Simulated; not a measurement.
Write the native input for the program that does the following.

```
Task                : relaxation of cell and atoms
Functional          : RPBE
Dispersion          : D3(BJ)
Potentials or basis : built-in PAW
Cutoff              : 420 eV (not typed: the program's choice for these potentials)
k mesh              : 6 × 6 × 6
Occupations         : fermi-dirac, width 0.05 eV
Spin                : no spin polarisation
```

Crystal: Al2O3.

```
CELL_PARAMETERS angstrom
4.83556 -2.75217 0.00000
4.83556 2.75217 0.00000
0.00000 0.00000 4.92453
ATOMIC_POSITIONS crystal
Al 0.00767 0.32864 0.93177
Al 0.67136 0.99233 0.93177
Al 0.32864 0.00767 0.43177
Al 0.99233 0.67136 0.43177
O 0.21910 0.78090 0.48915
O 0.10106 0.34116 0.58752
O 0.65884 0.89894 0.58752
O 0.34116 0.10106 0.08752
O 0.89894 0.65884 0.08752
O 0.78090 0.21910 0.98915
```

Measurements of this composition are mostly on another form, of space group No. 167.

The input as run:

input.yaml

```yaml
crystal:
  lattice:
    - [4.83555843, -2.75216853, 0.0]
    - [4.83555843, 2.75216853, 0.0]
    - [0.0, 0.0, 4.92453293]
  atoms:
    - { symbol: Al, position: [0.00767102, 0.32863678, 0.93177223] }
    - { symbol: Al, position: [0.67136322, 0.99232898, 0.93177223] }
    - { symbol: Al, position: [0.32863678, 0.00767102, 0.43177223] }
    - { symbol: Al, position: [0.99232898, 0.67136322, 0.43177223] }
    - { symbol: O, position: [0.21910179, 0.78089821, 0.4891512] }
    - { symbol: O, position: [0.10106287, 0.34116399, 0.58752217] }
    - { symbol: O, position: [0.65883601, 0.89893713, 0.58752217] }
    - { symbol: O, position: [0.34116399, 0.10106287, 0.08752217] }
    - { symbol: O, position: [0.89893713, 0.65883601, 0.08752217] }
    - { symbol: O, position: [0.78089821, 0.21910179, 0.9891512] }
hamiltonian:
  xc: rpbe
  pseudopotentials: { kind: paw }
  dispersion: d3bj
kpoints:
  mp_grid: { grid: [6, 6, 6] }
scf:
  occupations: { method: fermi_dirac, width: 0.05 }
output:
  forces: true
  stress: true
  eigenvalues: true
relax:
  f_tol: 0.01
  max_steps: 40
  cell: { stress_tol: 0.05 }
```

Potentials or basis: built-in PAW.

Command:

```sh
$ dft run input.yaml --threads 4 --pin off --max-ram 11264MiB --backend cpu --events-out ev --progress --plain --runs-dir out
```

Results of the run:

```json
{
  "Relaxed volume": "12.52 Å³/atom",
  "Relaxed cell": "a = 5.512 Å, b = 5.512 Å, c = 4.820 Å, α = 90.00°, β = 90.00°, γ = 58.72°",
  "Space group after relaxing (to 0.05 Å)": "Cmc2_1 (No. 36)",
  "Energy gained by relaxing": "7.3 meV/atom",
  "Ionic steps": "10",
  "Pressure after relaxing": "0.0 GPa",
  "Largest force after relaxing": "0.004 eV/Å",
  "Band gap on the k mesh": "4.63 eV, direct"
}
```

Caveat: the plane-wave basis is chosen anew once the cell has moved, so the energies of steps on either side of that aren't comparable; the pressure holds a Pulay correction of +0.5 GPa for the finite cutoff; the PAW data sets come from PBE, with cores solved anew for the run's functional, which leaves a small shift of forces and pressure.

It took 51 s on 4 threads of Arm Neoverse V2, with other jobs on the host, peak memory 0.52 GiB.
